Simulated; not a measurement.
Field gradients of PbS with Sn replacing Pb from run to run

Cell of run 1: a supercell of PbS (space group Cmcm) built from a computed structure from the Materials Project (it need not be an observed phase), with all atoms left at the host's positions.

Space group Amm2 (No. 38); a = 8.5586, b = 12.4797, c = 11.9826 Å.

| site | Wyckoff | site symmetry | x | y | z |
| --- | --- | --- | --- | --- | --- |
| Sn | 2b | mm2 | 0.5000 | 0.5000 | 0.7028 |
| Pb2 | 2a | mm2 | 0.0000 | 0.5000 | 0.7028 |
| Pb3 | 4e | m.. | 0.5000 | 0.6667 | 0.2028 |
| Pb4 | 4d | m.. | 0.0000 | 0.6667 | 0.2028 |
| Pb7 | 4c | .m. | 0.7500 | 0.5000 | 0.9639 |
| Pb9 | 8f | 1 | 0.7500 | 0.6667 | 0.4639 |
| S13 | 2b | mm2 | 0.5000 | 0.5000 | 0.4785 |
| S14 | 2a | mm2 | 0.0000 | 0.5000 | 0.4785 |
| S15 | 4e | m.. | 0.5000 | 0.6667 | 0.9785 |
| S16 | 4d | m.. | 0.0000 | 0.6667 | 0.9785 |
| S19 | 4c | .m. | 0.7500 | 0.5000 | 0.1881 |
| S21 | 8f | 1 | 0.7500 | 0.6667 | 0.6881 |

One atom of each set is listed; the run and its k-mesh use a cell of 24 atoms with edges of 8.65, 11.98, 8.56 Å.

Relaxed positions (PBE, cell held):

Sn (0.5000, 0.5000, 0.6994)
Pb2 (0.0000, 0.5000, 0.7040)
Pb3 (0.5000, 0.6680, 0.2043)
Pb4 (0.0000, 0.6662, 0.2005)
Pb7 (0.7446, 0.5000, 0.9612)
Pb9 (0.7513, 0.6668, 0.4642)
S13 (0.5000, 0.5000, 0.4841)
S14 (0.0000, 0.5000, 0.4777)
S15 (0.5000, 0.6667, 0.9790)
S16 (0.0000, 0.6677, 0.9751)
S19 (0.7512, 0.5000, 0.1888)
S21 (0.7462, 0.6642, 0.6900)

All runs are DFT with the program (plane waves and PAW, scalar-relativistic unless spin–orbit coupling is named, Γ-centred meshes, Fermi–Dirac smearing where given) in this cell.

Run 1: PBE, atoms at the host's positions; 420 eV, 3×3×2 k-points, smearing 0.01 eV.
Run 2: PBE, atoms relaxed; 420 eV, 3×3×2 k-points, smearing 0.01 eV.
Run 3: r2SCAN, at the relaxed atoms; 500 eV, 3×3×2 k-points, smearing 0.01 eV.

```csv
run,Sn V_zz (η),Pb2 V_zz (η),Pb3 V_zz (η),Pb7 V_zz (η)
1,-11.91 (0.06),-23.2 (0.07),-24.1 (0.09),-22.7 (0.08)
```

The results of the other runs, out of order. V_zz in 10²¹ V/m²; 4 of the 12 sets of like atoms are followed.

| result | Sn V_zz (η) | Pb2 V_zz (η) | Pb3 V_zz (η) | Pb7 V_zz (η) |
| --- | --- | --- | --- | --- |
| A | -16.53 (0.04) | -19.77 (0.16) | -22.0 (0.06) | -18.35 (0.09) |
| B | -17.75 (0.04) | -22.1 (0.14) | -24.6 (0.05) | -20.5 (0.07) |

Task: Which result belongs to which run?

Result: A is run 2, B is run 3. Taken one at a time, the positions of the atoms (as given or relaxed) move the tensors on these sites by up to 4.62 (largest principal value of the change, on Sn), the functional (r2SCAN with its higher cutoff) by 2.65 (Pb3).

The defect repeats with the cell of 24 atoms, so it feels its images: sites between two images don't show the values beside a lone defect, and zeros or small values of η there can come from the images' arrangement. Pb carries a gradient in the pure host already, so the values there aren't the defect's effect alone. Leaving out spin–orbit coupling shifts gradients on Pb by a few per cent in wide-gap crystals, and can shift them far more where the calculated gap is small or absent, as here. The relaxation keeps the site symmetry mm2 of the start, so the impurity can move only along its axis; a start off the site could end lower. Leaving out spin–orbit coupling shifts gradients on Pb by a few per cent, and by more where contributions nearly cancel. With these PAW files V_zz is typically within 2 to 3 % of all-electron values, but misses above 10 % occur on Sn. In run 1 the atoms aren't at the calculated equilibrium (largest force 0.46 eV/Å).

Run times: 3 timed runs behind this (inputs of 24 atoms) took 2.2 to 7 min of wall time each, on one thread of Arm Neoverse V1. Launch command: `dft run input.yaml --threads 1 --pin off --max-ram 3072MiB --backend cpu --events-out ev --progress --plain --runs-dir out`. The machines were shared, and the program was a development build.
